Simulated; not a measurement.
HgF (I4/mmm): lattice vibrations

```
CELL_PARAMETERS angstrom
-1.83713 1.83713 5.44382
1.83713 -1.83713 5.44382
1.83713 1.83713 -5.44382
ATOMIC_POSITIONS crystal
Hg 0.11606 0.11606 0.00000
Hg 0.88394 0.88394 0.00000
F 0.31192 0.31192 0.00000
F 0.68808 0.68808 0.00000
```

Computed, not measured; unless marked otherwise by PBEsol, all-electron LAPW, scalar-relativistic. k mesh 8×8×8, fixed occupations, basis error target 0.5 meV/atom. The cell was relaxed by PAW under this functional.

Atoms are displaced by 0.01 Å in the primitive cell, which gives the zone-centre modes alone. Negative values stand for unstable modes. The zone centre has no LO-TO term.

(1) Is the structure dynamically stable at these wave vectors?

(2) How do the optical zone-centre modes decompose, and which are active?

(3) How well do frozen-core PAW files reproduce these all-electron values?

(4) The cell is scaled evenly to 72.391 and 74.595 Å³ (from 73.493), with free atoms relaxed and the shape held, so these aren't the values under hydrostatic pressure. What are the mode Grüneisen parameters γ = −d ln ω/d ln V?

(5) Linear response on PAW files adds the field. What are the dielectric tensor, the Born charges and the LO shift?

Answers

(1) Yes, no mode is unstable there; wave vectors off this mesh aren't tested.

(2) Point group 4/mmm: Γ_opt = 2Eg + Eu + 2A1g + A2u.

```
label    THz  activity     mostly
   Eg   1.24     Raman  Hg (99 %)
   Eu   2.91        IR   F (91 %)
  A1g   5.56     Raman  Hg (84 %)
   Eg   5.99     Raman   F (99 %)
  A2u  10.32        IR   F (91 %)
  A1g  10.45     Raman   F (84 %)
```

(3) With a cutoff of 420 eV and displacements of 0.0025 Å, the r.m.s. difference over the modes is 0.3 cm⁻¹; the largest difference is 343.6 (PAW) against 344.2 cm⁻¹ (LAPW).

(4) For the highest mode, 351.8 cm⁻¹ in the small cell and 346.1 in the large one give γ ≈ 0.54. From the change of the dynamical matrix on each mode:

```csv
point,cm⁻¹,γ
Gamma,41.3,2.27
Gamma,97.2,5.19
Gamma,185.5,1.13
Gamma,199.8,0.90
Gamma,344.2,0.41
Gamma,348.7,0.54
```

(5) ε∞ = (4.01, 4.01, 6.36) along x, y, z with local fields. Born charges (xx, yy, zz): Hg1 (1.33, 1.33, 2.51); Hg2 (1.33, 1.33, 2.51); F3 (-1.33, -1.33, -2.51); F4 (-1.33, -1.33, -2.51). For q along x the macroscopic field gives longitudinal modes at 208.9 (from 97.4) cm⁻¹. For q along z the macroscopic field gives longitudinal modes at 440.9 (from 343.6) cm⁻¹. Without the field the optical modes lie at 41.3 (Eg), 97.4 (Eu), 185.3 (A1g), 200.1 (Eg), 343.6 (A2u), 348.1 (A1g) cm⁻¹. With the ions free to follow the field, the program's ε₀ is (18.44, 18.44, 10.46).

Limits of these numbers: no spin-orbit coupling on heavy atoms; no dispersion correction, so the spacing and stiffness between layers or molecules are poor; zone-boundary modes aren't tested; the frozen-core PAW files of the compared runs were fitted under PBE, their cores solved anew for this functional; semilocal gaps are low, and ε∞ tends to come out large.

Cost: 3 of the runs behind this (PBEsol phonon) needed 52 s to 21 min of wall time each, on one thread of Intel Xeon 6975P-C (Granite Rapids). Launch command: `dft run input.yaml --threads 1 --pin off --max-ram 3072MiB --backend cpu --events-out ev --progress --plain --runs-dir out`. The hosts were shared, and the program was a development build.
